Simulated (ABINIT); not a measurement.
Runs of ABINIT 10.8.3 (patched build) on NbC (Niobocarbide). It takes space group Fm-3m (No. 225, cubic). The conventional cell has a = 4.469 Å, b = 4.469 Å, c = 4.469 Å, α = 90.00°, β = 90.00°, γ = 90.00°. Around Nb (site symmetry m-3m) lie 6 C at 2.23 Å. Around C (site symmetry m-3m) lie 6 Nb at 2.23 Å. 

```csv
task,level,spin,k mesh,cutoff (eV),fine-grid cutoff,dispersion computed by,mesh quality,gap on the mesh (eV),pressure (GPa),V0 of scaled cells (Å³/atom),B0 (GPa)
equation of state,PBE,off,10 × 10 × 10,408,816.342 eV,-,not flagged,-,-,11.27,302
equation of state,RPBE+D3,off,10 × 10 × 10,544,1088.46 eV,simple-dftd3 1.7.0,not flagged,-,-,(a),299
equation of state,rPW86PBE,off,10 × 10 × 10,544,1088.46 eV,-,not flagged,-,-,11.64,274
single point,PBEsol,off,6 × 6 × 6,544,1088.46 eV,-,coarse,none,(b),-,-
band structure,BP86,"SOC, no magnetisation",10 × 10 × 10,544,1088.46 eV,-,not flagged,none,(c),-,-
```

Alike in all rows: potentials or basis JTH PAW PBE v2.0; cell as given; smearing fermi-dirac 0.05 eV.

Question: Fill in the values left out.

Answer: (a) 11.12; (b) -4.9; (c) 4.4.

Caveats: some runs use coarse meshes; the PAW data sets were made with another functional, which shifts forces and pressure a little (some runs); pressures at fixed basis lie under the slope of the energies (some runs).

A k mesh can miss the band edges, and rows without SOC leave out spin-orbit coupling on Nb.

A gap of «none» marks a metal or a gap under the smearing width.

Wall-clock times with 2 atoms in the input: PBEsol single point, 9.7 s; PBE equation of state, 61 s; RPBE+D3 equation of state, 98 s; rPW86PBE equation of state, 1.7 min; BP86 band structure with spin-orbit coupling, 2.6 min. They ran on one thread of Arm Neoverse V2. Launch command of the longest: `abinit run.abi > log 2>&1`. This isn't a like-for-like benchmark. The hosts were shared with other jobs, which can slow a run.
